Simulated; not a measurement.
SiO$_{2}$: from supercell energies to defect levels (B interstitial)

The calculation used DFT PBE, scalar-relativistic, plane waves, PAW. (420 eV cutoff, 2×2×2 k-mesh, Gaussian smearing of 0.01 eV, collinear spin in charge 0, +2 alone)

Host crystal, relaxed:

```yaml
crystal:
  lattice:
    - [-2.51315, 2.51315, 3.68587]
    - [2.51315, -2.51315, 3.68587]
    - [2.51315, 2.51315, -3.68587]
  atoms:
    - { symbol: Si, position: [0.00000, 0.00000, 0.00000] }
    - { symbol: Si, position: [0.75000, 0.25000, 0.50000] }
    - { symbol: O, position: [0.37500, 0.21748, 0.34248] }
    - { symbol: O, position: [0.96748, 0.62500, 0.84248] }
    - { symbol: O, position: [0.78252, 0.12500, 0.15752] }
    - { symbol: O, position: [0.87500, 0.03252, 0.65752] }
```

The B interstitial was set at (0.333, 0.125, 0.708) of the host cell, in a supercell of 48 sites (745 Å³), relaxed at fixed cell in each charge q. In charges +3, +2, +1, 0 some atom moved by up to 1.1 Å, so the relaxed defect can differ in kind from the start: near the site, 3 O at 2.26 Å became 2 O at 1.46 Å, 1 O at 1.47 Å, 2 Si at 2.94 Å (charge +3); 1 O at 1.32 Å, 2 O at 2.24 Å, 2 Si at 2.89 Å, 2 O at 2.99 Å (charge +2); 1 O at 1.37 Å, 2 O at 2.65 Å, 2 Si at 2.66 Å, 2 O at 2.90 Å (charge +1); 1 O at 1.51 Å, 2 Si at 2.65 Å, 2 O at 2.89 Å, 2 O at 2.91 Å (charge 0). The host's Kohn–Sham gap is 5.74 eV and its static dielectric constant 4.0 (mean). For each charge: the supercell's free energy over the neutral one with q electrons exchanged at the valence band top, F(q) − F(0) + qE_v; the image-charge term; and the term that aligns the potential far from the defect with the host's.

```csv
q,F(q) − F(0) + qE_v (eV),image charge (eV),alignment (eV)
+3,-10.440,5.228,-0.697
+2,-6.464,2.324,-0.134
+1,-4.881,0.581,0.033
0,0.000,0.000,0.000
```

Q: Add the terms and find the levels between neighbouring charges, ε(q/q′) = [A(q′) − A(q)]/(q − q′), with and without the two corrections.

A: A(q): -5.909 eV for +3, -4.275 eV for +2, -4.268 eV for +1, 0.000 eV for 0.
| level | corrected (eV over E_v) | uncorrected (eV) |
| --- | --- | --- |
| (+3/+2) | 1.63 | 3.98 |
| (+2/+1) | 0.01 | 1.58 |
| (+1/0) | 4.27 | 4.88 |

As a check, a point charge in a simple cubic cell of this volume has q²αe²/(2εL) = 0.570 q² eV (e² = 14.40 eV Å, α = 2.837, L = 9.07 Å); the shape of the real cell and the anisotropy of ε can change it somewhat. The term grows as q², so it pushes donor levels down and acceptor levels up. The program doubts the alignment for q = +3, +2, so levels beside it are uncertain by about that term.

Q: Which of these charges is lowest with the Fermi level at the valence band top, at mid-gap and at the conduction band bottom?

A: The line A(q) + qE_F that lies lowest gives the charge: +3 at E_F = 0.00 eV, +1 at E_F = 2.87 eV, 0 at E_F = 5.74 eV. The level (+3/+2) lies above (+2/+1), so charge +2 is never the lowest: a negative-U pattern, with a direct (+3/+1) level at 0.82 eV. Without the alignment that the program doubts, the level (+2/+1) would lie at -0.13 eV, outside the gap, so these runs don't decide whether the defect changes charge there. Charges beyond those computed could lie lower near the band edges.

Q: The neutral defect forms at 6.55 eV with atoms taken from and returned to the elements. What are the formation energies at those three Fermi levels, and what share of sites would hold the defect at 1200 K with E_F at mid-gap, if the host still stood at that temperature?

A: E_f = E_f(0) + A(q) + qE_F = 0.64, 5.15, 6.55 eV. In the dilute limit the share is exp(−E_f/k_BT) = exp(−5.148/0.1034) = 2.4×10⁻²², leaving out degeneracy and vibrational entropy. This is the B-rich limit; a poorer supply of B, or a competing compound of it, raises E_f. The small cell and the narrow Kohn–Sham gap leave errors of tenths of an eV or more, which change the share by orders of magnitude.

Cost: 8 of the runs behind this (inputs of 2 to 49 atoms) needed 0.82 s to 16 min of wall time each (median 2.1 min), on 1 to 8 threads of Arm Neoverse V1 (where recorded). For example: PBE single point (48 atoms), 12 s on 4 threads; PBE relaxation (4 runs, 49 atoms), 3.5 to 16 min each on 4 threads. Launch command of the longest: `dft run input.yaml --threads 4 --pin off --max-ram 10240MiB --backend cpu --events-out ev --progress --plain --runs-dir out`. This isn't a like-for-like benchmark. Some machines were shared, so the times are rough. The program was a development build.
